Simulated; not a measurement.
## TiZn: strain energy, fitted

TiZn, Pm-3m, a = 3.145 Å. The structure is a Materials Project entry; whether it is the stable form wasn't checked. The program: PBE, PAW, 420 eV, Γ-centred 14×14×14 mesh on 2 atoms, Gaussian smearing 0.10 eV; no spin polarisation. Series: uniaxial strain along a, with b, c and atoms relaxed; x is the strain in per cent. y is the free energy over the unstrained cell, V0 = 15.559 Å³/atom.

```
x (%) y (meV/atom)
 -4.5             ?
 -3.0          2.47
 -1.5          0.58
  0.0          0.00
  1.5          0.51
  3.0          1.91
  4.5          3.91
```

**Question.** Fit y = c2 x² + c3 x³ to the other rows, turn c2 into a modulus, and predict the missing energy.

**Answer.** Least squares on the rows shown. y = 0.2423 x² − 0.01086 x³. In eV per unit strain² c2 is 2.423; this is Young's modulus along the axis (E = ½ Y V0 ε²): 2 × 2.423 × 160.2 / (15.559) = 50 GPa. At x = -4.5 the fit asked for gives 5.90 meV/atom. The run gave 5.78 meV/atom, so the fit is 0.12 meV/atom too high, a small miss on the scale of the series.

Wall times with 2 atoms in the input, where recorded: PBE single point, 3.5 s; PBE cell relaxation (6 runs), 38 to 43 s each. They ran on one thread (processor not recorded). The times give a sense of scale, and aren't a controlled comparison. The program was a development build.
